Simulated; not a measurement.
# Field gradients of La₃NbO₇ from run to run

Cell of run 1: an entry of the Crystallography Open Database (COD) whose atoms were relaxed with PBE, the cell held.

```cif
data_La3NbO7
_symmetry_space_group_name_H-M 'Cmcm'
_symmetry_Int_Tables_number 63
_cell_length_a 11.1670
_cell_length_b 7.6290
_cell_length_c 7.7530
_cell_angle_alpha 90.000
_cell_angle_beta 90.000
_cell_angle_gamma 90.000
loop_
_atom_site_label
_atom_site_type_symbol
_atom_site_symmetry_multiplicity
_atom_site_Wyckoff_symbol
_atom_site_fract_x
_atom_site_fract_y
_atom_site_fract_z
La1 La 4 a 0.0000 0.0000 0.0000
La3 La 8 g 0.7266 0.7974 0.2500
Nb Nb 4 b 0.5000 0.0000 0.0000
O9 O 16 h 0.6249 0.8149 0.9661
O17 O 4 c 0.5000 0.9354 0.2500
O19 O 8 g 0.1304 0.0242 0.2500
```

One atom of each set is listed; the run and its k-mesh use a cell of 22 atoms with edges of 6.76, 6.76, 7.75 Å.

All runs are DFT with the program (plane waves and PAW, scalar-relativistic unless spin–orbit coupling is named, Γ-centred meshes, Fermi–Dirac smearing where given) in this cell.

Run 1: PBE, atoms relaxed; 420 eV, 4×4×3 k-points, smearing 0.02 eV.
Run 2: r2SCAN, at the relaxed atoms; 500 eV, 4×4×3 k-points, smearing 0.02 eV.
Run 3: PBE with spin–orbit coupling, at the relaxed atoms; 420 eV, 4×4×3 k-points, smearing 0.02 eV.

```
run  La1 V_zz (η)  La3 V_zz (η)  Nb V_zz (η)  O9 V_zz (η)  O17 V_zz (η)
  1  -20.7 (0.94)  18.20 (0.76)  3.89 (0.75)  1.20 (0.90)  -1.89 (0.42)
  2             ?             ?            ?            ?             ?
  3  -20.8 (0.94)  18.26 (0.76)  3.90 (0.75)  1.20 (0.90)  -1.90 (0.42)
```

V_zz in 10²¹ V/m²; 5 of the 6 sets of like atoms are followed.

Problem. Estimate the row of run 2.

Solution. La1: -21.2 (0.93); La3: 18.76 (0.75); Nb: 3.99 (0.81); O9: 1.25 (0.75); O17: -1.90 (0.21). It lies nearest to run 3, from whose tensors on these sites it differs by 0.60 at most (largest principal value of the difference, on La3). Taken one at a time, the functional (r2SCAN with its higher cutoff) moves the tensors on these sites by up to 0.64 (largest principal value of the change, on La3), spin–orbit coupling by 0.09 (La1).

The database positions were far from equilibrium, so the relaxed structure may not be the compound's real one.

Cost: 3 timed runs behind this (inputs of 22 atoms) took 2.2 to 18 min of wall time each, on one thread of Arm Neoverse V1. Launch command: `dft run input.yaml --threads 1 --pin off --max-ram 3072MiB --backend cpu --events-out ev --progress --plain --runs-dir out`. The hosts were shared with other jobs. The program was a development build.
